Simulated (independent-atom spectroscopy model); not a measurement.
## Cs₂TiCl₆: ion backscattering

Material: Cs₂TiCl₆, density 3.277 g/cm³ (from a cell in the Crystallography Open Database). Simulated ion backscattering from a thin film (Rutherford cross sections with L'Ecuyer screening, mean atomic weights, no energy loss or resonances); ideal resolution, and atoms about as light as the ion give no peak.

Input settings:

```yaml
task: "rbs"
elements: ["Cs", "Ti", "Cl"]
counts: [2, 1, 6]
density: 3.277   # g/cm^3
ion: "He"
ion_energy: 2.0   # MeV
scattering_angle: 170   # deg
```

Conditions: 2 MeV ⁴He ions, scattering angle 170°.

| energy (keV) | assignment | relative intensity | kinematic factor | cross section (b/sr) |
| --- | --- | --- | --- | --- |
| 1275 | Cl | 28.2 | 0.6375 | 0.370 |
| 1434 | Ti | 8.0 | 0.7170 | 0.626 |
| 1775 | Cs | 100.0 | 0.8873 | 3.93 |

Question: How do the shares of the listed intensity compare with the atomic fractions?

Answer: Cs: 73.4 % of the intensity, 22.2 % of the atoms; Cl: 20.7 % of the intensity, 66.7 % of the atoms; Ti: 5.8 % of the intensity, 11.1 % of the atoms. The Rutherford cross section grows roughly as Z².
